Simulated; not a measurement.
All numbers below come from DFT PBE, scalar-relativistic, plane waves, PAW. Settings: cutoff 420 eV, Γ-centred meshes no coarser than 0.19 Å⁻¹ for metals and 0.3 Å⁻¹ for insulators (2π included), Gaussian smearing.

All energies are static (0 K, no zero-point motion). The comparison covers the computed candidates alone. The k mesh leaves about 4 meV/atom of noise in metals. No run is spin-polarised.

5 distinct structures were compared, and only named types are asked about.

Which is lower for Ge2Mo, the cubic Laves (C15) or the fluorite structure, and by how much?

The fluorite structure, by 402 meV/atom. It takes 18.9 Å³/atom against 16.8.

Which is lower for Ge2Mo, the MoSi2 (C11b) or the fluorite structure, and by how much?

The MoSi2 (C11b) structure, by 613 meV/atom. It takes 15.4 Å³/atom against 18.9.

Which is lower for Ge2Mo, the MoSi2 (C11b) or the cubic Laves (C15) structure, and by how much?

The MoSi2 (C11b) structure, by 1015 meV/atom. It takes 15.4 Å³/atom against 16.8.

Run times: 8 of the runs behind this (PBE cell relaxation) needed 2.9 s to 7.1 min of wall time each (median 74 s), on 1 to 4 threads of various Arm Neoverse and Intel Xeon processors (where recorded). Some hosts were shared with other jobs. The program was a development build.
